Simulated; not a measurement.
## Na on a Cd site in CdTe

All numbers below come from DFT PBE, scalar-relativistic, plane waves, PAW. Settings: 420 eV cutoff, 2×2×2 k-mesh, Gaussian smearing of 0.01 eV, collinear spin in charge 0 alone.

Host crystal, relaxed:

```
Cd Te
1.0
     0.00000    3.30963    3.30963
     3.30963    0.00000    3.30963
     3.30963    3.30963    0.00000
Cd Te
1 1
Direct
  0.00000 0.00000 0.00000
  0.75000 0.75000 0.75000
```

Supercell of 54 atoms, rows in host cell vectors: 0 -3 3; 0 0 3; -3 0 3. Atoms relax at the host's cell from a start displaced at random by 0.06 Å near the defect, so other minima may exist. The cell is small, so energies carry finite-size errors of tenths of an eV. The host's Kohn–Sham gap is 0.58 eV. Atoms are taken from and returned to the elements' standard states. Charged cells are corrected for image charges with the computed static dielectric tensor (mean 12.6) and aligned with the host's potential at far atoms (alignment terms reach 0.11 eV). No band-filling term is added, and the Fermi level counts from the host's valence band top.

Spin-orbit coupling is left out, which matters for the bands and energies of heavy elements.

Defect: Na on a Cd site set at (0.000, 0.000, 0.000) of the host cell. Before relaxation its nearest neighbours are 4 Te at 2.87 Å.

| charge | E_f at the valence band top (eV) | over the neutral state (eV) | moment (μB) | largest move (Å) | atoms near the site |
| --- | --- | --- | --- | --- | --- |
| 0 | 0.33 | 0.00 | 0.23 | 0.12 | 1 Te at 2.96 Å, 3 Te at 2.97 Å |
| -1 | 0.45 | 0.12 | 0.00 | 0.10 | 1 Te at 2.94 Å, 3 Te at 2.95 Å |

Among the charges computed the stable one is 0 at the valence band top, changing to -1 at 0.12 eV. In charge 0 the cell has partly filled bands: a level of the defect may be part filled, the carrier may sit in the host's bands, or levels may cross between the k points, so transitions that involve it are doubtful. Fractional moments come from partly filled bands of the small cell.

Cost: 3 runs of about 85 core-minutes in all, on AMD EPYC 9R45 (Zen 5) (shared hosts).